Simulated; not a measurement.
# Which magnetic order does MnAu (Pm-3m) prefer in this cell?

The source of the geometry is a structure from the Materials Project, repeated to hold the magnetic orders; atoms and cell stay fixed.

Settings: PBE, 8×8×4 k mesh, Fermi–Dirac smearing of 0.03 eV. PAW means the program on its default frozen-core files; AE-PAW is all-electron PAW on datasets made for the crystal. Site moments are integrated in spheres about the atoms, whose radii differ between the methods.

Input of the first run:

```yaml
crystal:
  lattice:
    - [3.20775807, 0.0, 0.0]
    - [0.0, 3.20775807, 0.0]
    - [0.0, 0.0, 6.41551614]
  atoms:
    - { symbol: Mn, position: [0.5, 0.5, 0.25], spin: 4.0 }
    - { symbol: Mn, position: [0.5, 0.5, 0.75], spin: 4.0 }
    - { symbol: Au, position: [0.0, 0.0, 0.0] }
    - { symbol: Au, position: [0.0, 0.0, 0.5] }
magnetization:
  spin_polarized: true
kpoints:
  mp_grid: { grid: [8, 8, 4] }
scf:
  occupations: { method: fermi_dirac, width: 0.03 }
  lower_state_search: "off"
hamiltonian:
  xc: pbe
  pseudopotentials: { kind: paw }
output:
  forces: true
  stress: true
  eigenvalues: true
  populations: true
```

Command: `dft run input.yaml --threads 2 --pin off --max-ram 6144MiB --backend cpu --events-out ev --progress --plain --runs-dir out`

The input for «start Mn1↑ Mn2↓» by PAW differs from it in these lines, output keys apart:

```diff
-    - { symbol: Mn, position: [0.5, 0.5, 0.75], spin: 4.0 }
+    - { symbol: Mn, position: [0.5, 0.5, 0.75], spin: -4.0 }
```

Energies count from the run that starts all moments parallel. Patterns list the atoms that start with 0.5 μB or more.

```tsv
start	ΔF PAW (meV/atom)	ΔF AE-PAW (meV/atom)	largest moment, PAW (μB)	M, PAW (μB/cell)	order at the end, PAW	P, PAW (GPa)
Mn1↑, Mn2↑	0.0	0.0	3.90	8.11	kept	0.6
Mn1↑, Mn2↓	-52.5	-52.5	3.93	0.00	kept	-0.1
no spin polarisation	+783.5	–	0.00	0.00	–	-17.6
```

Task: Map the PAW energies of the orders that kept their pattern on E = −Σ J s_i s_j over ordered pairs, with couplings only between Mn atoms 3.21 Å apart. What J follows?

Result: Per Mn atom, ΔE = Σ J·(n_parallel state − n_order), where n is the mean of Σ s_i s_j over a shell: Mn1↑, Mn2↓ has ΔE = -105.0 meV and Δn = 4.0. This gives J(3.21 Å) = -26.26 meV, which fits exactly since there are as many orders as couplings. All other shells are lumped into these numbers, so they are effective couplings.

The lowest of these ends as follows. Site moments (μB): Mn1 3.93, Mn2 -3.93, Au3 0.00, Au4 0.00. Cell moment 0.00 μB. Orders of other supercells weren't tried and can lie lower.

The runs typed with the search for lower states off end where their start leads. Spin–orbit coupling is left out although heavy atoms are present. These are results for the start and cell typed. The real compound can order otherwise, in a larger cell, or not at all, since semilocal functionals at zero temperature often overstate magnetism.

Timing: 5 timed runs behind this (inputs of 4 atoms) took 2.6 to 33 s of wall time each (median 11 s), on 2 threads of Arm Neoverse V2. The hosts were shared, and the program was a development build.
